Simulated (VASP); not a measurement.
EuS: relaxation of cell and atoms with PBEsol+D4

EuS:

```
CELL_PARAMETERS angstrom
0.00000 2.97850 2.97850
2.97850 0.00000 2.97850
2.97850 2.97850 0.00000
ATOMIC_POSITIONS crystal
Eu 0.00000 0.00000 0.00000
S 0.50000 0.50000 0.50000
```

| Quantity | Value |
| --- | --- |
| Program | VASP 6.6.1 |
| Task | relaxation of cell and atoms |
| Functional | PBEsol |
| Dispersion | D4 |
| Potentials or basis | VASP PAW PBE potentials, release 64 (Eu, S) |
| Cutoff | 600 eV |
| k mesh | 8 × 8 × 8 |
| Occupations | fermi-dirac, width 0.05 eV |
| Spin | collinear spin, ferromagnetic start |
| Starting moments | [7.0, 0.0] μB |
| Further INCAR settings | ALGO = Normal; EDIFF = 1e-06; IBRION = 2; EDIFFG = -0.02; NSW = 40; ISIF = 3 |

The relaxed volume is 22.85 Å³/atom. The relaxed cell is a = 4.013 Å, b = 4.013 Å, c = 4.013 Å, α = 60.00°, β = 60.00°, γ = 60.00°, the space group after relaxing (to 0.05 Å) is Fm-3m (No. 225) and the energy gained by relaxing is 85.6 meV/atom. The ionic steps are 3. The pressure after relaxing is 0.0 GPa and the band gap on the k mesh is none (metal or under the smearing width). The net moment is -6.89 μB per cell. The site moments are Eu -6.52; S +0.08 μB and the valence electrons inside the program's atomic spheres are Eu 14.75; S 3.76. The dispersion energy per atom is -0.198 eV.

Step by step:
```
step  energy change (eV)  largest force (eV/Å)  pressure (GPa)  volume (Å³)
   1              0.0000                0.0000           -6.80        52.85
   2             -0.1667                0.0000            1.46        44.73
   3             -0.1712                0.0000           -0.02        45.70
```

Final structure:
```cif
data_structure
_symmetry_space_group_name_H-M 'P 1'
_symmetry_Int_Tables_number 1
_cell_length_a 4.0132
_cell_length_b 4.0132
_cell_length_c 4.0132
_cell_angle_alpha 60.000
_cell_angle_beta 60.000
_cell_angle_gamma 60.000
_cell_volume 45.70
loop_
_atom_site_label
_atom_site_type_symbol
_atom_site_fract_x
_atom_site_fract_y
_atom_site_fract_z
_atom_site_occupancy
Eu1 Eu 0.00000 0.00000 0.00000 1
S1 S 0.50000 0.50000 0.50000 1
```

Levels at points of the mesh, in eV from the Fermi level:
Spin up:
```
           k point  band 5  band 6  band 7  band 8  band 9  band 10  band 11  band 12
(0.00, 0.00, 0.00)  -13.73   -2.52   -2.52   -2.52    1.69     1.69     1.69     2.26
(0.50, 0.00, 0.00)  -12.24   -5.53   -3.99   -3.99    2.86     3.90     3.90     4.25
(0.50, 0.50, 0.00)  -13.32   -3.62   -2.83   -2.83   -0.59     4.09     4.16     4.17
```
Spin down:
```
           k point  band 13  band 14  band 15  band 16  band 17  band 18
(0.00, 0.00, 0.00)     0.20     0.20     0.20     0.93     0.93     0.93
(0.50, 0.00, 0.00)    -0.34    -0.28    -0.27     3.37     3.72     4.09
(0.50, 0.50, 0.00)    -0.35    -0.29    -0.02    -0.02     3.30     4.05
```

It took 4 min on 1 thread of Intel(R) Xeon(R) Platinum 8488C (Sapphire Rapids), on a shared host, peak memory 0.29 GiB.

Caveat: the PAW data sets were made with another functional, which shifts forces and pressure a little; spin-orbit coupling is left out, which moves the levels of the heavy elements; the volume moved by -14 % from the deposited cell, more than functionals usually miss; a cell with one magnetic atom can't hold antiferromagnetic order, which such compounds often take; without U or exact exchange the f levels are misplaced, which can close gaps and shift moments and volumes; pairwise dispersion overbinds metals, which lowers pressure and volume. The state reached can hang on the start; a lower one may exist.
